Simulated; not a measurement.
Crystal: BeCo.

```xyz
2
Lattice="2.6060 0.0000 0.0000 0.0000 2.6060 0.0000 0.0000 0.0000 2.6060" Properties=species:S:1:pos:R:3 pbc="T T T"
Co    1.3030    1.3030    1.3030
Be    0.0000    0.0000    0.0000
```

Base run:

* Program: an electronic-structure code
* Functional: PBEsol
* Potentials or basis: built-in PAW
* Cutoff: 420 eV (not typed: the program's choice for these potentials)
* k mesh: 10 × 10 × 10
* Occupations: fermi-dirac, width 0.05 eV
* Spin: collinear spin, ferromagnetic start
* Starting moments: [3.5, 0.0] μB

Its results: band gap on the k mesh none (metal or under the smearing width); pressure -8.9 GPa.

The run is repeated on the same cell with these changes: spin from collinear spin, ferromagnetic start to no spin polarisation. What comes out?

Band gap on the k mesh none (metal or under the smearing width); pressure -9.4 GPa.

Caveats: the PAW data sets come from PBE, with cores solved anew for the run's functional, which leaves a small shift of forces and pressure.

Of two timed runs behind this (PBEsol single point; inputs of 2 atoms), the shorter took 0.91 s of wall time and the longer 1.9 s, on 2 threads of Arm Neoverse V2. The hosts were shared with other jobs. The program was a development build.
